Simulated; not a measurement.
## MgS (Niningerite): the effect of functional

MgS (Niningerite):

```xyz
2
Lattice="0.0000 2.5665 2.5665 2.5665 0.0000 2.5665 2.5665 2.5665 0.0000" Properties=species:S:1:pos:R:3 pbc="T T T"
S     2.5665    2.5665    2.5665
Mg    0.0000    0.0000    0.0000
```

The cell isn't the ideal one: volume scaled by 0.96.

Alike in all runs:

| Quantity | Value |
| --- | --- |
| Program | unnamed code |
| Task | single point |
| Potentials or basis | all-electron LAPW, scalar-relativistic |
| Basis error allowed | 0.001 eV/atom |
| k mesh | 9 × 9 × 9 |
| Occupations | fermi-dirac, width 0.05 eV |
| Spin | no spin polarisation |

Task: One run gave: gap on the mesh 2.78 eV; pressure -0.2 GPa. Which functional did it use?
A. r2SCAN
B. PBEsol
C. LDA

Result: C.

```csv
functional,cutoff,gap on the mesh (eV),pressure (GPa)
LDA,190 eV (chosen from the basis error),2.78,-0.2
PBEsol,189 eV (chosen from the basis error),2.92,2.3
r2SCAN,189 eV (chosen from the basis error),3.68,3.5
```

Caveats: an odd mesh through Γ misses points on the zone boundary, where band edges often lie.

Wall times with 2 atoms in the input: LDA single point, 1.2 s; PBEsol single point, 1.2 s; r2SCAN single point, 1.7 s. They ran on one thread of AMD EPYC 9B45 (Zen 5). This isn't a like-for-like benchmark. The hosts were shared, so the times are rough. The program was a development build.
